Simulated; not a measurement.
Ba2ZrS4 (I4/mmm) from a database structure was relaxed with 4 functionals in a plane-wave code, cell and atoms free, the symmetry of the start kept (meshes: PBE 6×6×6, r2SCAN 6×6×6, PBEsol 6×6×6, LDA 6×6×6). Calculated for a static, non-magnetic cell.

The r2SCAN result:
Space group I4/mmm (No. 139). a = 4.982 Å, b = 4.982 Å, c = 15.820 Å, α = 90.00°, β = 90.00°, γ = 90.00°
```json
{"atom": "Ba", "site": "4e", "symmetry": "4mm", "x": "0.5000", "y": "0.5000", "z": "0.1418"}
{"atom": "Zr", "site": "2a", "symmetry": "4/mmm", "x": "0.0000", "y": "0.0000", "z": "0.0000"}
{"atom": "S", "site": "4c", "symmetry": "mmm.", "x": "0.0000", "y": "0.5000", "z": "0.0000"}
{"atom": "S", "site": "4e", "symmetry": "4mm", "x": "0.5000", "y": "0.5000", "z": "0.3368"}
```

Space group I4/mmm (No. 139), tetragonal; a = 4.982 Å, c = 15.820 Å in the conventional setting, 28.05 Å³ an atom. Ba has 9 S at 3.09–3.54 Å; Zr has 6 S at 2.49–2.58 Å; S has 2 Zr at 2.49 Å and 4 Ba at 3.35 Å; S has 1 Zr at 2.58 Å and 5 Ba at 3.09–3.54 Å.

Q: How does the cell change with PBE?

A: a = 4.993 Å, c = 15.809 Å; the volume differs by +0.3 % from r2SCAN's. Ba has 9 S at 3.08–3.55 Å; Zr has 6 S at 2.50–2.59 Å; S has 2 Zr at 2.50 Å and 4 Ba at 3.35 Å (further sites aren't listed).

Q: How does the cell change with LDA?

A: a = 4.884 Å, c = 15.433 Å; the volume differs by -6.3 % from r2SCAN's. Around Ba lie 9 S at 3.00–3.47 Å; around Zr lie 6 S at 2.44–2.54 Å; around S lie 2 Zr at 2.44 Å and 4 Ba at 3.27 Å (further sites aren't listed).

Q: Held at the r2SCAN cell, what mean stress do LDA and PBE find, and does its sign point to their own minimum?

A: Yes. LDA -3.85 GPa, and its relaxed volume is -6.3 % from r2SCAN's; PBE +0.24 GPa, and its relaxed volume is +0.3 % from r2SCAN's. Compression counts positive, so a positive stress asks for a larger cell.

Wall time of the runs with 7 atoms in the input: LDA single point, 2.6 s; PBE band structure, 3.9 s; PBEsol relaxation, 5.3 s; LDA relaxation, 6.6 s; PBE relaxation, 7.4 s; r2SCAN relaxation, 17 s. They ran on 4 threads of AMD EPYC 9R45 (Zen 5). Launch command: `dft run input.yaml --threads 4 --pin off --max-ram 7372MiB --backend cpu --events-out ev --progress --plain --runs-dir out`. The times give a sense of scale, and aren't a controlled comparison. The hosts were shared with other jobs. The program was a development build.
